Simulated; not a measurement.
## MnIr: the effect of functional

MnIr:

```
Ir Mn
1.0
     2.74395    0.00000    0.00000
     0.00000    2.74395    0.00000
     0.00000    0.00000    3.66713
Ir Mn
1 1
Direct
  0.00000 0.00000 0.00000
  0.50000 0.50000 0.50000
```

The cell isn't the ideal one: volume scaled by 1.02.

Alike in all runs:

| Property | Result |
| --- | --- |
| Program | unnamed code |
| Task | single point |
| Potentials or basis | built-in PAW |
| k mesh | 10 × 10 × 7 |
| Occupations | fermi-dirac, width 0.05 eV |
| Spin | collinear spin, ferromagnetic start |
| Starting moments | [0.6, 4.0] μB |

| functional | cutoff | pressure (GPa) | moment (μB) |
| --- | --- | --- | --- |
| LDA | 420 eV (not typed: the program's choice for these potentials) | -31.0 | 1.48 |
| PBEsol | 420 eV (not typed: the program's choice for these potentials) | -14.4 | 2.59 |
| r2SCAN | 500 eV (not typed: the program's choice for these potentials) | ? | ? |

Task: What does the run with functional r2SCAN give?

Result: Pressure 0.3 GPa; moment 3.24 μB.

Caveats: the PAW data sets come from PBE, with cores solved anew for the run's functional, which leaves a small shift of forces and pressure; the starting moments weren't kept; the magnetic or orbital state may not be the lowest (some runs).

Runs at the PBE level aren't shown here.

Wall times with 2 atoms in the input: LDA single point, 11 s; r2SCAN single point, 22 s; PBEsol single point, 36 s. They ran on 2 threads of AMD EPYC (Zen 3). The times give a sense of scale, and aren't a controlled comparison. The hosts were shared, so the times are rough. The program was a development build.
